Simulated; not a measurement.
## Structure relaxation of Ta2CS2

Method: DFT PBEsol, scalar-relativistic, plane waves, PAW. Cutoff 420 eV, Γ-centred k mesh, Gaussian smearing, no spin polarisation in the final step.

The start is a database structure of Ta2CS2, space group P-3m1 (No. 164).

```
CELL_PARAMETERS angstrom
3.28676 0.00000 0.00000
-1.64338 2.84642 0.00000
0.00000 0.00000 8.82369
ATOMIC_POSITIONS crystal
Ta 0.66667 0.33333 0.86583
Ta 0.33333 0.66667 0.13417
C 0.00000 0.00000 0.00000
S 0.33333 0.66667 0.68412
S 0.66667 0.33333 0.31588
```

Steps on the 12×12×4 mesh (5 atoms). 4 of 7 steps are shown, and the free energy counts from the last. Trial steps that were taken back and renewals of the plane-wave basis can be among the rows.

```json
{"step": "1", "ΔF (meV/atom)": "6.6", "V (Å³/atom)": "16.51", "P (GPa)": "-3.72", "largest force component (eV/Å)": "0.314"}
{"step": "2", "ΔF (meV/atom)": "7.2", "V (Å³/atom)": "15.48", "P (GPa)": "2.54", "largest force component (eV/Å)": "0.107"}
{"step": "3", "ΔF (meV/atom)": "-0.1", "V (Å³/atom)": "15.96", "P (GPa)": "0.04", "largest force component (eV/Å)": "0.066"}
{"step": "7", "ΔF (meV/atom)": "0.0", "V (Å³/atom)": "15.84", "P (GPa)": "-0.02", "largest force component (eV/Å)": "0.002"}
```

A final relaxation ran on a 12×12×6 mesh. The relaxed crystal, P-3m1 (No. 164):

```
Ta C S
1.0
     3.24692    0.00000    0.00000
    -1.62346    2.81191    0.00000
     0.00000    0.00000    8.67606
Ta C S
2 1 2
Direct
  0.66667 0.33333 0.86403
  0.33333 0.66667 0.13597
  0.00000 0.00000 0.00000
  0.33333 0.66667 0.67722
  0.66667 0.33333 0.32278
```

| Item | Value |
| --- | --- |
| Volume per atom | 15.8 Å³ |
| Density | 9.2 g/cm³ |
| Energy over the elements | -1.01 eV/atom |
| Gap on the 12×12×6 mesh | 0 eV (a metal) |

Energies over the elements count from the elements' standard structures at the same level, with no empirical corrections.

The final run used a 12×12×6 mesh on its 5-atom cell and 0.10 eV smearing. The k mesh leaves about 4 meV/atom of noise in metals. No dispersion correction is applied, so the spacing between layers, chains or molecules is poorly fixed, and with it the volume and density. Spin–orbit coupling is left out.

Symmetry constrained the relaxation, so the result can be a saddle point.

Cost: 3 runs of about 1.4 core-minutes in all, on Arm Neoverse V1 (shared hosts).